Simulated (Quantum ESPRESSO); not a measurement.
SiO2 in Quantum ESPRESSO: the effect of target pressure

SiO2:

```
CELL_PARAMETERS angstrom
4.23317 0.00000 0.00000
0.00000 4.23317 0.00000
0.00000 0.00000 2.69349
ATOMIC_POSITIONS crystal
Si 0.00000 0.00000 0.00000
Si 0.50000 0.50000 0.50000
O 0.80684 0.19316 0.50000
O 0.30684 0.30684 0.00000
O 0.19316 0.80684 0.50000
O 0.69316 0.69316 0.00000
```

The cell comes from a database or a generator and needn't be the stable form of this composition.

Alike in all runs:

```yaml
Program: Quantum ESPRESSO 7.5
Task: phonons
Functional: PBE
Potentials_or_basis: PseudoDojo 0.4.1 SR PBE standard
Cutoff: 1143 eV
Density_cutoff: 4572 eV
k_mesh: 2 × 2 × 4, shifted
Occupations: fermi-dirac, width 0.05 eV
Spin: no spin polarisation
```

Each run relaxes the cell or the atoms first.

Q: One run gave: relaxed volume 8.11 Å³/atom; dielectric constant 3.40 mean; highest phonon frequency 895 cm⁻¹. Which target pressure did it use?
A. -3 GPa
B. 3 GPa
C. 15 GPa
D. 0 GPa
E. 8 GPa

A: A.

```csv
target pressure,relaxed volume (Å³/atom),dielectric constant (mean),highest phonon frequency (cm⁻¹)
-3 GPa,8.11,3.40,895
0 GPa,8.01,3.39,909
3 GPa,7.92,3.37,922
8 GPa,7.79,3.35,943
15 GPa,7.62,3.33,970
```

Caveats: all runs use coarse meshes; before the sum rule the acoustic modes lie tens of cm⁻¹ from zero, a sign that the density grid also shifts the optical modes; the cell is more than 3 GPa from zero pressure, which shifts response properties (some runs).

Timing: 5 timed runs behind this (PBE phonon) needed 90 s to 2.2 min of wall time each (median 1.8 min), on one thread of Intel Xeon 6975P-C (Granite Rapids). The hosts were shared with other jobs, which can slow a run.
